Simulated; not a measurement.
# Bi2Se3 (Paraguanajuatite) (R-3m): a series of runs

The runs below take Bi2Se3 (Paraguanajuatite) through single point, equation of state, with BLYP.

All numbers are computed with an electronic-structure code; they aren't measurements. Logs are shortened: lines on timing, memory, paths and dates and some standing lists are left out, and cuts for length are marked.

### Step 1. Starting point

Symmetry: R-3m, No. 166, trigonal system. Conventional cell: a = 4.143 Å, b = 4.143 Å, c = 28.636 Å, α = 90.00°, β = 90.00°, γ = 120.00°. Bi (site symmetry 3m) is surrounded by 6 Se at 2.85 to 3.07 Å. Se (site symmetry 3m) is surrounded by 3 Bi at 2.85 Å. Se (site symmetry -3m) is surrounded by 6 Bi at 3.07 Å.

### Step 2. Single point, BLYP, 26.68 Å³/atom (volume scaled by 0.94)

input.yaml

```yaml
crystal:
  lattice:
    - [2.0292126242, 1.1715664548, 9.3504759364]
    - [-2.0292126242, 1.1715664548, 9.3504759364]
    - [0.0, -2.3431329097, 9.3504759364]
  atoms:
    - { symbol: Bi, position: [0.5992, 0.5992, 0.5992] }
    - { symbol: Bi, position: [0.4008, 0.4008, 0.4008] }
    - { symbol: Se, position: [0.7883, 0.7883, 0.7883] }
    - { symbol: Se, position: [0.2117, 0.2117, 0.2117] }
    - { symbol: Se, position: [0.0, 0.0, 0.0] }
hamiltonian:
  xc: blyp
  pseudopotentials: { kind: paw }
kpoints:
  mp_grid: { grid: [8, 8, 8] }
scf:
  occupations: { method: fermi_dirac, width: 0.05 }
output:
  forces: true
  stress: true
  eigenvalues: true
  write_density: true
  write_potential: true
  elf: true
  volumetric_format: npy
```

Potentials or basis: built-in PAW.

Run with:

```sh
$ dft run input.yaml --threads 2 --pin off --max-ram 5120MiB --backend cpu --events-out ev --progress --plain --runs-dir out
```

The log of the run:

```text
Warning: RAYON_NUM_THREADS=2 ignored (pool sized by the plan → 2); use --threads N
basis.fft_grid_basis auto: the FFT boxes are laid along the combinations [[1, -1, 0], [0, 1, 0], [0, -1, 1]] of the cell's own vectors, 4.058, 9.640 and 4.058 Å long. The dense box has 30×72×30 points. Along the cell's own vectors, as sized, it would have 72×72×72, 5.76 times as many. Of the 12 symmetry operations that the crystal satisfies within crystal.symmetry.tolerance (time reversal apart; of a slab, those that keep its plane) the dense box along the cell's own vectors carries 12, and the one as laid loses 8 of those. basis.fft_grid_basis: typed keeps the cell's own vectors: state it where this run's energies or levels are differenced outside the engine with another run's, or held beside a run that keeps those vectors. Those combinations have planes normal to reciprocal vector 3, as the cell's own vectors have. Each planar average written beside output.write_density, output.write_potential has a row for each plane of the box: 30. The volumetric files lie along those combinations, not along the cell's own vectors: a cube or XSF file states them, and fields.json those of NumPy files.
Engine: dft, x86_64-unknown-linux-gnu
Pseudopotentials: kind: paw
Pseudopotential: Bi, paw, valence charge 15, recommended cutoff 420 eV (normal), Bi.paw
Pseudopotential: Se, paw, valence charge 16, recommended cutoff 420 eV (normal), Se.paw
Functional definition: BLYP
  parameter beta = 0.0042
  parameter a = 0.04918
  parameter b = 0.132
  parameter c = 0.2533
  parameter d = 0.349
  exchange = b88_x(beta = beta)
  correlation = lyp_c(a = a, b = b, c = c, d = d)
Crystal: 5 atoms, lattice volume = 133.377 Å³
Basis set: ecut = 420 eV, 2611 PW (Γ), FFT grids on a1−a2, a2, −a2+a3, exchange–correlation on 60×144×60 points (8 copies of the dense FFT grid, shifted against one another)
Bands: 47, of which v1, the nominal top of the filled ones, is band 39 counted from 1 (38 counted from 0)
Symmetry: 12 space group operations
Space group: R-3m (ITA 166), of the structure as read, at distance tolerance 5.1e-5 Å
k-points: 65 of 512
Non-local potential: Bi, projectors of the file, l = 0: 2, l = 1: 2, l = 2: 2, l = 3: 2
Non-local potential: Se, projectors of the file, l = 0: 2, l = 1: 2, l = 2: 3, l = 3: 1
PAW form: soft (Blöchl's): semilocal exchange-correlation on the pseudo side does not see the compensation charge
PAW frozen core: Bi, regenerated for the run's functional, and the local potential with it (the file was generated under x = pbe(κ = 0.804, μ = 0.2195149727645171), c = pbe(β = 0.06672455060314922))
PAW frozen core: Se, regenerated for the run's functional, and the local potential with it (the file was generated under x = pbe(κ = 0.804, μ = 0.2195149727645171), c = pbe(β = 0.06672455060314922))
PAW one-centre angular grid: Bi, 590 points (default); XC on 64 Gauss nodes
PAW one-centre angular grid: Se, 590 points (default); XC on 64 Gauss nodes
Initial density: superposition of atomic densities (neutral atoms: chi_scale 0, normalization atom), corrected by the library's trained network
Initial wavefunctions: pseudopotential atomic-orbital guess
Functional: x = b88, c = lyp
SCF iter   1: F=—  HF=-41292.287528 eV  |F-HF|=—  |Δ(HF+E_count)|=         —  Δρ=7.30e-3  dr2=1.00e-1  ethr=1.77e-3  ⟨swp⟩=8.4  Hψ=12932  notcnv=0  defer=10
preconditioner: auto → Resta (q_TF=auto, 2.495 Å⁻¹)  ε∞=4.0  [insulator: Δε(μ)=0.299 eV  Ē_g=9.763 eV  σ=0.050 eV  W_gap=0.90  n_scr=36 (ndim 8)  ℏωp=17.0 eV  f_vac=0.024  D(μ)=0.01/eV (n_scr^D=0)  ε∞_Penn≈4.0]
SCF iter   2: F=—  HF=-41292.264077 eV  |F-HF|=—  |Δ(HF+E_count)|=   2.35e-2  Δρ=2.99e-3  dr2=1.67e-2  ethr=1.29e-4  ⟨swp⟩=2.0  Hψ=4251  notcnv=0  defer=97
SCF iter   3: F=—  HF=-41292.260246 eV  |F-HF|=—  |Δ(HF+E_count)|=   3.83e-3  Δρ=1.46e-3  dr2=5.62e-3  ethr=2.14e-5  ⟨swp⟩=2.8  Hψ=5533  notcnv=0  defer=97
SCF iter   4: F=—  HF=-41292.259299 eV  |F-HF|=—  |Δ(HF+E_count)|=   9.47e-4  Δρ=4.94e-4  dr2=6.43e-4  ethr=7.20e-6  ⟨swp⟩=2.0  Hψ=3450  notcnv=0  defer=97
SCF iter   5: F=—  HF=-41292.259268 eV  |F-HF|=—  |Δ(HF+E_count)|=   3.15e-5  Δρ=1.76e-4  dr2=7.95e-5  ethr=8.25e-7  ⟨swp⟩=2.0  Hψ=4843  notcnv=0  defer=97
SCF iter   6: F=—  HF=-41292.259273 eV  |F-HF|=—  |Δ(HF+E_count)|=   5.71e-6  Δρ=6.27e-5  dr2=4.72e-6  ethr=1.02e-7  ⟨swp⟩=2.0  Hψ=4843  notcnv=0  defer=97
SCF iter   7: F=—  HF=-41292.259279 eV  |F-HF|=—  |Δ(HF+E_count)|=   5.44e-6  Δρ=1.16e-5  dr2=1.76e-7  ethr=6.05e-9  ⟨swp⟩=2.0  Hψ=5493  notcnv=0  defer=97
SCF iter   8: F=-41292.259279 eV  HF=-41292.259279 eV  |F-HF|=1.49e-8  |Δ(HF+E_count)|=   1.47e-7  Δρ=4.13e-6  dr2=2.02e-8  ethr=1.28e-10  ⟨swp⟩=14.3  Hψ=25344  notcnv=0
SCF 1 converged in 8 iterations: F = -41292.259279 eV  dr2 = 2.02e-8
  Residual-converged pass: ⟨swp⟩=1.0  Hψ=3315  notcnv=0  max |occ|·‖R‖ = 6.9e-9 eV (tolerance 1.0e-8 eV)  dr2=2.02e-8  dr2_onsite=2.06e-8  max |Δocc| = 2.9e-11
SCF converged after 8 iterations
Free energy (F): -41292.259279 eV
Harris-Foulkes:  -41292.259279 eV  (|F-HF|=1.49e-8)
Internal energy: -41292.259089 eV  (E = F + TS)
E sigma→0 (E₀):  -41292.259184 eV
Entropy (-TS):   -0.000190 eV (-0.038 meV/atom)
Fermi energy:    10.653306 eV
--- Per-component energies (eV) ---
  E_band       = -1239.535104
  E_kinetic    = 970.033240
  E_local      = -10092.937285  (includes V_loc(G=0)·N_el)
  E_nonlocal   = -680.272971
  E_hartree    = 4522.945308
  E_xc         = -612.848615
  E_vxc        = -577.852278  (∫ρ·V_xc dr)
  E_paw        = -27157.149271  (= ΣΔE_a)
  E_vpaw       = 95.604650  (= ΣTr[D̂ρ^β])
  E_aug_tail   = -0.002838  (compensation charges beyond the density's cutoff)
  E_ewald      = -8242.640956
  E_core_change = 0.614299  (= ΣΔE_core)
  E_smearing   = -0.000190  (= −TS)
  E_closure    = 0.000000  (closes the sum)
  Σ components = -41292.259279   (vs F -41292.259279, Δ=0.00e0)
--- Forces (eV/Å), atoms counted from 1 ---
  atom   1  Bi     0.00000000    -0.00000000     0.32013554
  atom   2  Bi     0.00000000     0.00000000    -0.32013554
  atom   3  Se     0.00000000    -0.00000000     0.83068804
  atom   4  Se     0.00000000     0.00000000    -0.83068804
  atom   5  Se     0.00000000     0.00000000    -0.00000000
  max |Σ_I F_I| component: 1.05e-30 eV/Å
--- Stress (GPa, compression-positive) ---
       11.732857       0.000000       0.000000
        0.000000      11.732857       0.000000
        0.000000       0.000000      11.262173
  P = ⅓ Tr σ = 11.5760 GPa (115.760 kbar)
--- Band table (eV; the first three rows and the last of 65) ---
  k-point 0: bands = ["-36.9808", "-36.9808", "-36.9804", "-36.9804", "-36.9722", "-36.9722", "-36.9716", "-36.9716", "-36.9675", "-36.9673", "-36.8413", "-36.8337", "-36.8337", "-36.8016", "-36.8016", "-12.7230", "-12.7230", "-12.7201", "-12.7201", "-12.6997", "-12.6965", "-12.6896", "-12.6896", "-12.6859", "-12.6859", "-4.4889", "-3.6950", "-2.7442", "0.8187", "1.6689", "8.1587", "8.2638", "8.4189", "8.4189", "8.4507", "8.4507", "9.1508", "9.1508", "10.5412", "10.7654", "11.8465", "11.8465", "12.6660", "13.2603", "13.2603", "16.4935", "17.6512"]
  k-point 1: bands = ["-36.9808", "-36.9808", "-36.9804", "-36.9804", "-36.9723", "-36.9722", "-36.9716", "-36.9716", "-36.9675", "-36.9673", "-36.8413", "-36.8337", "-36.8337", "-36.8016", "-36.8016", "-12.7264", "-12.7229", "-12.7186", "-12.7159", "-12.6972", "-12.6940", "-12.6917", "-12.6898", "-12.6880", "-12.6856", "-4.3360", "-3.5628", "-2.6490", "0.7217", "1.4927", "7.2119", "7.3161", "7.9013", "8.0310", "8.5539", "8.9890", "9.0462", "9.4258", "9.7505", "11.6807", "12.3152", "12.3594", "12.6876", "13.2479", "13.5599", "16.0967", "16.7149"]
  k-point 2: bands = ["-36.9808", "-36.9807", "-36.9805", "-36.9803", "-36.9723", "-36.9723", "-36.9717", "-36.9715", "-36.9674", "-36.9673", "-36.8413", "-36.8338", "-36.8337", "-36.8016", "-36.8015", "-12.7361", "-12.7310", "-12.7101", "-12.7072", "-12.6997", "-12.6947", "-12.6879", "-12.6878", "-12.6839", "-12.6838", "-3.8905", "-3.1982", "-2.4067", "0.3412", "1.0001", "6.0645", "6.5871", "7.0740", "7.3780", "7.9163", "8.5514", "9.0970", "9.2470", "9.9501", "11.7410", "12.5096", "12.7007", "13.3671", "13.7473", "14.7395", "15.1982", "16.9187"]
  k-point 64: bands = ["-36.9808", "-36.9808", "-36.9804", "-36.9804", "-36.9722", "-36.9722", "-36.9716", "-36.9716", "-36.9675", "-36.9673", "-36.8413", "-36.8337", "-36.8337", "-36.8016", "-36.8016", "-12.7229", "-12.7229", "-12.7201", "-12.7201", "-12.6995", "-12.6967", "-12.6897", "-12.6897", "-12.6859", "-12.6859", "-4.3207", "-4.0542", "-2.4156", "0.2962", "2.1336", "7.5440", "8.3035", "8.3035", "8.7110", "8.7110", "8.9477", "8.9555", "8.9555", "10.0672", "11.1496", "12.1849", "12.1849", "12.6531", "12.8893", "12.8893", "16.4150", "17.2965"]
```

It took 12 s on 2 threads of AMD EPYC 7B13 (Zen 3), shared host; peak memory 0.68 GiB.

Results:

| Property | Result |
| --- | --- |
| Free energy | -41292.2593 eV |
| Pressure | 11.6 GPa |
| Largest force | 0.831 eV/Å |
| Band gap on the k mesh | 0.22 eV, direct |

Caveat: spin-orbit coupling is left out, which as a rule narrows the gap of such compounds by several tenths of an eV; the PAW data sets come from PBE, with cores solved anew for the run's functional, which leaves a small shift of forces and pressure.

### Step 3. Single point, BLYP, 27.24 Å³/atom (volume scaled by 0.96)

input.yaml, as its differences from that of step 2:

```diff
@@ -2,5 +2,5 @@
   lattice:
-    - [2.0292126242, 1.1715664548, 9.3504759364]
-    - [-2.0292126242, 1.1715664548, 9.3504759364]
-    - [0.0, -2.3431329097, 9.3504759364]
+    - [2.0435033248, 1.1798171946, 9.416326528]
+    - [-2.0435033248, 1.1798171946, 9.416326528]
+    - [0.0, -2.3596343894, 9.416326528]
   atoms:
@@ -22,5 +22 @@
   eigenvalues: true
-  write_density: true
-  write_potential: true
-  elf: true
-  volumetric_format: npy
```

Potentials or basis: built-in PAW.

Run with:

```sh
$ dft run input.yaml --threads 2 --pin off --max-ram 5120MiB --backend cpu --events-out ev --progress --plain --runs-dir out
```

Wall time 7.7 s (2 threads of AMD EPYC 7B13 (Zen 3), shared host); peak memory 0.64 GiB.

Results (log left out):

```
Free energy            : -41292.4468 eV
Pressure               : 9.6 GPa
Largest force          : 0.643 eV/Å
Band gap on the k mesh : 0.24 eV, direct
```

Caveat: spin-orbit coupling is left out, which as a rule narrows the gap of such compounds by several tenths of an eV; the PAW data sets come from PBE, with cores solved anew for the run's functional, which leaves a small shift of forces and pressure.

### Step 4. Single point, BLYP, 27.81 Å³/atom (volume scaled by 0.98)

input.yaml, as its differences from that of step 3:

```diff
@@ -2,5 +2,5 @@
   lattice:
-    - [2.0435033248, 1.1798171946, 9.416326528]
-    - [-2.0435033248, 1.1798171946, 9.416326528]
-    - [0.0, -2.3596343894, 9.416326528]
+    - [2.0575968965, 1.1879541221, 9.4812687632]
+    - [-2.0575968965, 1.1879541221, 9.4812687632]
+    - [0.0, -2.3759082442, 9.4812687632]
   atoms:
```

Run with:

```sh
$ dft run input.yaml --threads 2 --pin off --max-ram 5120MiB --backend cpu --events-out ev --progress --plain --runs-dir out
```

It took 8 s on 2 threads of AMD EPYC 7B13 (Zen 3), shared host; peak memory 0.67 GiB.

The run converged. Its results:

```
Free energy            : -41292.6016 eV
Pressure               : 7.9 GPa
Largest force          : 0.468 eV/Å
Band gap on the k mesh : 0.25 eV, direct
```

Caveat: spin-orbit coupling is left out, which as a rule narrows the gap of such compounds by several tenths of an eV; the PAW data sets come from PBE, with cores solved anew for the run's functional, which leaves a small shift of forces and pressure.

### Step 5. Single point, BLYP, 28.38 Å³/atom

input.yaml, as its differences from that of step 4:

```diff
@@ -2,5 +2,5 @@
   lattice:
-    - [2.0575968965, 1.1879541221, 9.4812687632]
-    - [-2.0575968965, 1.1879541221, 9.4812687632]
-    - [0.0, -2.3759082442, 9.4812687632]
+    - [2.0715, 1.1959810826, 9.5453333333]
+    - [-2.0715, 1.1959810826, 9.5453333333]
+    - [0.0, -2.3919621653, 9.5453333333]
   atoms:
```

Run with:

```sh
$ dft run input.yaml --threads 2 --pin off --max-ram 5120MiB --backend cpu --events-out ev --progress --plain --runs-dir out
```

It took 8.1 s on 2 threads of AMD EPYC 7B13 (Zen 3), shared host; peak memory 0.68 GiB.

The run converged. Its results:

| Item | Value |
| --- | --- |
| Free energy | -41292.7269 eV |
| Pressure | 6.3 GPa |
| Largest force | 0.305 eV/Å |
| Band gap on the k mesh | 0.27 eV, direct |

Caveat: spin-orbit coupling is left out, which as a rule narrows the gap of such compounds by several tenths of an eV; the PAW data sets come from PBE, with cores solved anew for the run's functional, which leaves a small shift of forces and pressure.

### Step 6. Single point, BLYP, 28.95 Å³/atom (volume scaled by 1.02)

input.yaml, as its differences from that of step 5:

```diff
@@ -2,5 +2,5 @@
   lattice:
-    - [2.0715, 1.1959810826, 9.5453333333]
-    - [-2.0715, 1.1959810826, 9.5453333333]
-    - [0.0, -2.3919621653, 9.5453333333]
+    - [2.0852189429, 1.2039017179, 9.6085493036]
+    - [-2.0852189429, 1.2039017179, 9.6085493036]
+    - [0.0, -2.407803436, 9.6085493036]
   atoms:
```

Potentials or basis: built-in PAW.

Run with:

```sh
$ dft run input.yaml --threads 2 --pin off --max-ram 5120MiB --backend cpu --events-out ev --progress --plain --runs-dir out
```

It took 8.6 s on 2 threads of AMD EPYC 7B13 (Zen 3), shared host; peak memory 0.68 GiB.

The run converged. Its results:

```yaml
Free_energy: -41292.8254 eV
Pressure: 4.9 GPa
Largest_force: 0.154 eV/Å
Band_gap_on_the_k_mesh: 0.28 eV, direct
```

Caveat: spin-orbit coupling is left out, which as a rule narrows the gap of such compounds by several tenths of an eV; the PAW data sets come from PBE, with cores solved anew for the run's functional, which leaves a small shift of forces and pressure.

### Step 7. Single point, BLYP, 29.51 Å³/atom (volume scaled by 1.04)

input.yaml, as its differences from that of step 6:

```diff
@@ -2,5 +2,5 @@
   lattice:
-    - [2.0852189429, 1.2039017179, 9.6085493036]
-    - [-2.0852189429, 1.2039017179, 9.6085493036]
-    - [0.0, -2.407803436, 9.6085493036]
+    - [2.098759705, 1.2117194806, 9.6709442292]
+    - [-2.098759705, 1.2117194806, 9.6709442292]
+    - [0.0, -2.4234389614, 9.6709442292]
   atoms:
@@ -22 +22,5 @@
   eigenvalues: true
+  write_density: true
+  write_potential: true
+  elf: true
+  volumetric_format: npy
```

Run with:

```sh
$ dft run input.yaml --threads 2 --pin off --max-ram 5120MiB --backend cpu --events-out ev --progress --plain --runs-dir out
```

Wall time 13 s (2 threads of AMD EPYC 7B13 (Zen 3), shared host); peak memory 0.7 GiB.

It converged, with:

```
Free energy            : -41292.8999 eV
Pressure               : 3.6 GPa
Largest force          : 0.017 eV/Å
Band gap on the k mesh : 0.29 eV, direct
```

Caveat: spin-orbit coupling is left out, which as a rule narrows the gap of such compounds by several tenths of an eV; the PAW data sets come from PBE, with cores solved anew for the run's functional, which leaves a small shift of forces and pressure.

### Step 8. Single point, BLYP, 30.08 Å³/atom (volume scaled by 1.06)

input.yaml, as its differences from that of step 7:

```diff
@@ -2,5 +2,5 @@
   lattice:
-    - [2.098759705, 1.2117194806, 9.6709442292]
-    - [-2.098759705, 1.2117194806, 9.6709442292]
-    - [0.0, -2.4234389614, 9.6709442292]
+    - [2.1121279616, 1.2194376472, 9.7325442609]
+    - [-2.1121279616, 1.2194376472, 9.7325442609]
+    - [0.0, -2.4388752945, 9.7325442609]
   atoms:
@@ -22,5 +22 @@
   eigenvalues: true
-  write_density: true
-  write_potential: true
-  elf: true
-  volumetric_format: npy
```

Run with:

```sh
$ dft run input.yaml --threads 2 --pin off --max-ram 5120MiB --backend cpu --events-out ev --progress --plain --runs-dir out
```

Run time: 8.9 s. Hardware: 2 threads of AMD EPYC 7B13 (Zen 3), shared host; peak memory 0.69 GiB.

The run converged. Its results:

```yaml
Free_energy: -41292.9525 eV
Pressure: 2.4 GPa
Largest_force: 0.117 eV/Å
Band_gap_on_the_k_mesh: 0.30 eV, direct
```

Caveat: spin-orbit coupling is left out, which as a rule narrows the gap of such compounds by several tenths of an eV; the PAW data sets come from PBE, with cores solved anew for the run's functional, which leaves a small shift of forces and pressure.

### Step 9. Equation of state, BLYP

Potentials or basis: built-in PAW.

This step only gathers the single runs of the series.

What came out:

```yaml
Equilibrium_volume: "31.45 Å³/atom (rough: see the caveat)"
Bulk_modulus_at_fixed_shape_and_positions: 49 GPa (rough)
```

Energy against volume, from the lowest point:
```csv
volume (Å³/atom),energy (meV/atom)
26.675,138.64
27.243,101.14
27.810,70.18
28.378,45.13
28.946,25.42
29.513,10.53
30.081,0.00
```

Caveat: the potentials were made for another functional, which shifts forces and pressure; the minimum lies near or beyond the end of the volumes run; the cell was scaled at fixed shape and fractional positions, which overstates the stiffness of a crystal with free parameters, most of all of layers and chains; spin-orbit coupling is left out, which moves the levels of the heavy elements.
